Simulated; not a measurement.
Ga: the effect of target pressure

Crystal: Ga.

```
CELL_PARAMETERS angstrom
1.38300 -4.02650 0.00000
1.38300 4.02650 0.00000
-0.11745 0.00000 3.32993
ATOMIC_POSITIONS crystal
Ga 0.13100 0.86900 0.75000
Ga 0.86900 0.13100 0.25000
```

This isn't the form of Ga at room conditions, which is orthorhombic.

Alike in all runs:

| Item | Value |
| --- | --- |
| Program | unnamed code |
| Task | relaxation of cell and atoms |
| Functional | PBEsol |
| Potentials or basis | built-in PAW |
| Cutoff | 420 eV (not typed: the program's choice for these potentials) |
| k mesh | 10 × 10 × 8 |
| Occupations | fermi-dirac, width 0.05 eV |
| Spin | no spin polarisation |

Each run relaxes the cell or the atoms first.

One run gave: relaxed volume 13.82 Å³/atom. Which target pressure did it use?
A. 20 GPa
B. 2 GPa
C. 5 GPa
D. 10 GPa
E. 30 GPa

E.

| target pressure | relaxed volume (Å³/atom) |
| --- | --- |
| 0 GPa | 17.92 |
| 2 GPa | 17.38 |
| 5 GPa | 16.72 |
| 10 GPa | 15.88 |
| 20 GPa | 14.66 |
| 30 GPa | 13.82 |

Caveats: the plane-wave basis is chosen anew once the cell has moved, so the energies of steps on either side of that aren't comparable; the PAW data sets come from PBE, with cores solved anew for the run's functional, which leaves a small shift of forces and pressure; the volume moved by over 15 % (some runs).

Cost: 6 timed runs behind this (PBEsol cell relaxation; inputs of 2 atoms) took 22 to 38 s of wall time each (median 33 s), on 2 threads of Intel Xeon Platinum 8488C (Sapphire Rapids). Launch command: `dft run input.yaml --threads 2 --pin off --max-ram 5632MiB --backend cpu --events-out ev --progress --plain --runs-dir out`. The hosts were shared, so the times are rough. The program was a development build.
